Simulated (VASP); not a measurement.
Crystal: HBr.

```xyz
2
Lattice="0.0000 3.9289 3.9530 1.6829 0.0000 3.9530 1.6829 3.9289 0.0000" Properties=species:S:1:pos:R:3 pbc="T T T"
H     0.0000    0.0000    0.0000
Br    1.6829    3.9289    3.9530
```

| Quantity | Value |
| --- | --- |
| Program | VASP 6.6.1 |
| Task | relaxation of cell and atoms |
| Functional | PBE |
| Potentials or basis | VASP PAW PBE potentials, release 64 (H, Br) |
| Cutoff | 520 eV |
| k mesh | 8 × 8 × 8 |
| Occupations | gaussian, width 0.1 eV |
| Spin | no spin polarisation |

At the start: pressure 0.1 GPa; volume 26.14 Å³/atom.

Problem. How do energy, volume and symmetry change on relaxing?

Solution. Over 15 steps the energy falls by 3.0 meV/atom and the volume is 29.71 Å³/atom (+13.7 %); space group I4/mmm (No. 139, to 0.05 Å).

The path:
| step | energy change (eV) | largest force (eV/Å) | pressure (GPa) | volume (Å³) |
| --- | --- | --- | --- | --- |
| 1 | 0.0000 | 0.0000 | 0.14 | 52.27 |
| 2 | -0.0003 | 0.0000 | 0.19 | 52.38 |
| 3 | -0.0009 | 0.0000 | 0.35 | 52.69 |
| 4 | -0.0004 | 0.0000 | 0.67 | 53.31 |
| 5 | -0.0010 | 0.0000 | 0.44 | 52.87 |
| 6 | -0.0011 | 0.0000 | 0.43 | 52.95 |
| 7 | -0.0015 | 0.0000 | 0.41 | 53.20 |
| 8 | -0.0023 | 0.0000 | 0.37 | 53.68 |
| 9 | -0.0036 | 0.0000 | 0.28 | 54.67 |
| 10 | -0.0052 | 0.0000 | 0.12 | 56.66 |
| 11 | -0.0057 | 0.0000 | -0.15 | 60.76 |
| 12 | -0.0059 | 0.0000 | -0.07 | 59.34 |
| 13 | -0.0059 | 0.0000 | -0.06 | 59.20 |
| 14 | -0.0059 | 0.0000 | 0.02 | 59.49 |
| 15 | -0.0059 | 0.0000 | 0.00 | 59.42 |

Final structure:
```
H Br
1.0
     0.00000    4.20502    4.20353
     1.68073    0.00000    4.20353
     1.68073    4.20502    0.00000
H Br
1 1
Direct
  0.00000 0.00000 0.00000
  0.50000 0.50000 0.50000
```

Caveat: the volume moved by +14 % from the deposited cell, more than functionals usually miss.

Run time: the PBE cell relaxation behind this (2 atoms in its input) took 5.9 min of wall time on one MPI rank of AMD EPYC 7R13 (Zen 3). Launch command: `mpirun -np 1 vasp_std > vasp.out`. The host was shared with other jobs.
